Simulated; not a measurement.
# Spin-resolved density of states of EuP (Fm-3m)

```
Eu P
1.0
     0.00000    2.95807    2.95807
     2.95807    0.00000    2.95807
     2.95807    2.95807    0.00000
Eu P
1 1
Direct
  0.00000 0.00000 0.00000
  0.50000 0.50000 0.50000
```

Geometry: a structure from the Materials Project; nothing is relaxed.

Functional, mesh and filling: PBE, 8×8×8 k mesh, Fermi–Dirac smearing of 0.05 eV. LAPW is all-electron LAPW. Site moments are integrated in spheres about the atoms. Start moments (μB): Eu1 6.4, P2 -0.2.

Give the density of states by spin, smoothed by a Gaussian of 0.15 eV.


```csv
E − E_F (eV),majority (states/eV/cell),minority (states/eV/cell)
-7.00,0.00,0.00
-6.75,0.00,0.00
-6.50,0.00,0.00
-6.25,0.00,0.00
-6.00,0.00,0.00
-5.75,0.00,0.00
-5.50,0.00,0.00
-5.25,0.00,0.00
-5.00,0.00,0.00
-4.75,0.00,0.00
-4.50,0.00,0.00
-4.25,0.00,0.00
-4.00,0.00,0.00
-3.75,0.00,0.00
-3.50,0.00,0.00
-3.25,0.00,0.00
-3.00,0.06,0.03
-2.75,0.25,0.18
-2.50,0.53,0.42
-2.25,0.84,0.74
-2.00,0.90,0.88
-1.75,0.74,0.78
-1.50,0.52,0.55
-1.25,1.52,0.79
-1.00,3.85,2.33
-0.75,2.61,2.27
-0.50,5.79,1.46
-0.25,14.86,0.92
0.00,4.98,0.45
0.25,1.43,0.15
0.50,0.70,0.03
0.75,0.30,0.00
1.00,0.13,0.01
1.25,0.09,0.04
1.50,0.12,0.09
1.75,0.17,0.16
2.00,0.23,0.22
2.25,0.30,0.29
2.50,0.39,0.39
2.75,0.47,0.56
3.00,0.52,0.73
3.25,0.60,0.85
3.50,0.73,0.94
3.75,0.82,1.56
4.00,0.76,6.23
4.25,0.79,10.65
4.50,1.16,6.30
```
Site moments (μB): Eu1 6.47, P2 -0.20. Cell moment 6.23 μB.

How large is the spin polarisation of the states at the Fermi level?

(N↑ − N↓)/(N↑ + N↓) = +79 %, from 3.43 and 0.41 states/eV; these are averaged over the run's smearing, not the smoothing of the table, and they move with the mesh.

Löwdin populations of d and f shells (filled inner shells left out):

| shell | up | down |
| --- | --- | --- |
| Eu1 5d | 0.97 | 0.90 |
| Eu1 4f | 6.52 | 0.04 |

Further occupied bands lie below the window, the nearest with its top at -7.8 eV.

Without U a semilocal functional puts the f levels too near the Fermi level, which can change moments and the order of magnetic states; site and cell moments are spin moments. Spin–orbit coupling is left out although heavy atoms are present. With open f shells a run can end in a state that isn't the lowest. None of this fixes the real material's magnetic order: only patterns that fit the cell were computed, at zero temperature, with a functional that can overstate moments.

The run behind this (2 atoms in its input) took 32 s of wall time on one thread of Arm Neoverse V2, with a peak memory of 0.47 GiB. Launch command: `dft run input.yaml --threads 1 --pin off --max-ram 3072MiB --backend cpu --events-out ev --progress --plain --runs-dir out`. The host was shared, so the time is rough. The program was a development build.
